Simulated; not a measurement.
InGaN2 (P3m1), one atom moved over a plane

Theory: DFT r2SCAN, scalar-relativistic, plane waves, PAW. Settings: plane waves to 500 eV, k-mesh 12×12×6 (Γ-centred), Gaussian smearing 0.05 eV. No spin polarisation. Energies are free energies at this smearing, counted from the undisturbed cell; pressure is positive in compression.

The undisturbed cell (relaxed at this level; it needn't be the usual structure):

```
In Ga N
1.0
     3.35937    0.00000    0.00000
    -1.67969    2.90930    0.00000
     0.00000    0.00000    5.50489
In Ga N
1 1 2
Direct
  0.00000 0.00000 0.99764
  0.66667 0.33333 0.49549
  0.66667 0.33333 0.14619
  0.00000 0.00000 0.60229
```

Atom 3 (N) is moved by p along (1.000, 0.000, 0.000) and q along (0.000, 0.000, 1.000) (Å), all else fixed. Points are written (p, q).

Energy above the undisturbed cell in eV/cell (a dash: not computed):

| p \ q | -0.200 | -0.100 | 0.000 | 0.100 | 0.200 |
| --- | --- | --- | --- | --- | --- |
| -0.200 | ? | 0.43 | 0.28 | 0.32 | 0.63 |
| -0.100 | 0.40 | – | 0.07 | – | ? |
| 0.000 | 0.30 | – | 0.00 | – | 0.50 |
| 0.100 | 0.40 | – | 0.07 | – | ? |
| 0.200 | ? | 0.43 | 0.28 | 0.32 | 0.63 |

**Question.** Fill in the withheld energies.

**Answer.** (-0.200, -0.200): 0.71; (-0.100, 0.200): 0.53; (0.100, 0.200): 0.53; (0.200, -0.200): 0.71.

Time and hardware: 11 of the runs behind this (r2SCAN single point; inputs of 4 atoms) needed 13 to 72 s of wall time each (median 55 s), on 1 to 2 threads of AMD EPYC 7R43 (Zen 3) or Arm Neoverse V2. Launch command of the longest: `dft run input.yaml --threads 2 --pin off --max-ram 5120MiB --backend cpu --events-out ev --progress --plain --runs-dir out`. The hosts were shared with other jobs. The program was a development build.
